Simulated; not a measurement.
## Property card for TiO$_{2}$

The calculation used an electronic-structure code, DFT r2SCAN, scalar-relativistic, plane waves, PAW.

Cutoff 500 eV; k points 8×8×8 on the computed 6-atom cell (Γ-centred); Gaussian smearing, width 0.02 eV; no spin polarisation.

The structure is relaxed at this level of theory with its symmetry kept.

```xyz
6
Lattice="-1.8890 1.8890 4.7917 1.8890 -1.8890 4.7917 1.8890 1.8890 -4.7917" Properties=species:S:1:pos:R:3 pbc="T T T"
Ti    0.0000    0.0000    0.0000
Ti    0.0000    1.8890    2.3959
O     0.0000    0.0000    1.9865
O     0.0000    1.8890    4.3824
O     0.0000    1.8890    0.4094
O     0.0000    0.0000    7.5970
```

| Item | Value |
| --- | --- |
| Space group | I4_1/amd (No. 141) |
| Volume per atom | 11.40 Å³ |
| Formation energy from the elements' standard states (uncorrected) | -3.332 eV/atom |
| Generalised Kohn–Sham band gap | 2.53 eV, indirect from (0.000, 0.000, 0.438) to Γ |
| Löwdin character of the top 1 eV of the valence band | O 2p 93 % |
| Löwdin character of the lowest 1 eV of the conduction band | Ti 3d 92 % |
| Electron masses at the edge by Cartesian direction of the standard setting (m_e; degenerate bands sorted by energy; no spin-orbit coupling) | x: 0.44; y: 0.44; z: 4.0 |
| Hole masses at the edge by Cartesian direction of the standard setting (m_e; degenerate bands sorted by energy; no spin-orbit coupling) | x: 1.9; y: 1.9; z: 0.97 |
| Bulk modulus | 188 GPa |
| Its pressure derivative | 2.4 |
| Electronic dielectric constant xx, yy, zz of the standard setting (independent particles) | 6.1, 6.1, 5.9 |
| Bader charges (e) | Ti (2 in the cell) 2.37, O (4 in the cell) -1.19 |

A ferromagnetic start lost its moments in a first run, so spin was left out; other magnetic orders weren't tried.

Cost: 13 of the runs behind this (inputs of 2 to 6 atoms) took 3.9 s to 7.2 min of wall time each (median 16 s), on 2 to 4 threads of AMD EPYC 9R45 (Zen 5) or Intel Xeon at 2.5 GHz (Skylake/Cascade Lake), where recorded. For example: r2SCAN cell relaxation, 15 s on 2 threads; r2SCAN fixed-volume relaxation (7 runs), 16 s to 1.9 min each on 2 threads; r2SCAN single point, 35 s on 2 threads. The times give a sense of scale, and aren't a controlled comparison. Some hosts were shared with other jobs. The program was a development build.
